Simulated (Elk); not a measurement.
## Band structure of CoSi₂

```yaml
crystal:
  lattice:
    - [0.00000, 2.65642, 2.65642]
    - [2.65642, 0.00000, 2.65642]
    - [2.65642, 2.65642, 0.00000]
  atoms:
    - { symbol: Co, position: [0.00000, 0.00000, 0.00000] }
    - { symbol: Si, position: [0.75000, 0.75000, 0.75000] }
    - { symbol: Si, position: [0.25000, 0.25000, 0.25000] }
```

Atom numbers follow the list: Co1, Si2, Si3.

Structure from Materials Project entry mp-2379 (possibly hypothetical), not relaxed further.

Spin polarisation is left out, and whether a magnetic state lies lower isn't shown here.

These are results of Elk 11.2.3 with local patches, DFT, PBE, all-electron APW+lo, Dirac cores, scalar-relativistic bands with second-variational spin-orbit coupling, not measurements.

The runs use a Γ-centred 11×11×11 k mesh, Fermi–Dirac smearing of 0.0272 eV, R·Kmax = 8 on the mean sphere radius, lmax = 10, no spin polarisation; Elk's stock basis has no local orbital for empty d or f shells, so empty levels can lie too high; no run of a second program bears this one out, and levels, gaps and moments can depend on Elk's basis and start; second-variational spin–orbit splittings of p shells run somewhat low.

Points in fractions of the reciprocal vectors of this cell: Γ (0, 0, 0), X (0.5, 0, 0.5), U (0.625, 0.25, 0.625), K (0.375, 0.375, 0.75), L (0.5, 0.5, 0.5), W (0.5, 0.25, 0.75). The path joins them by straight lines in the order Γ–X–U–K–Γ–L–W–X; legs that retrace an earlier one aren't tabulated. Energies are in eV from the Fermi level.

Problem. Is there a gap?

Solution. none: bands cross the Fermi level, a metal.

Problem. List the levels between -5 and 5 eV at the symmetry points.

Solution. 
Γ: -4.22 (×4), -4.19 (×2), -1.99 (×4), 0.97 (×2), 3.45 (×2), 3.51 (×4), 3.55 (×2), 3.58 (×4)
X: -3.77 (×2), -3.75 (×2), -2.09 (×2), -1.99 (×2), -1.95 (×2), -1.38 (×2), 1.70 (×2), 2.99 (×2)
U: -3.97 (×2), -3.53 (×2), -2.31 (×2), -1.82 (×2), -1.26 (×2), -1.00 (×2), 2.07 (×2)
K: -3.97 (×2), -3.53 (×2), -2.31 (×2), -1.82 (×2), -1.26 (×2), -1.00 (×2), 2.07 (×2)
L: -3.74 (×2), -3.68 (×2), -2.24 (×2), -1.71 (×2), -1.65 (×2), -0.54 (×2), -0.47 (×2), 2.77 (×2), 3.48 (×2), 3.55 (×2), 4.57 (×2)
W: -2.39 (×2), -2.36 (×2), -2.01 (×2), -1.50 (×2), -0.70 (×2), 3.75 (×2), 3.78 (×2)

Run time: the Elk run behind this (3 atoms in its input) took 3.5 min of wall time on one thread (processor not recorded).
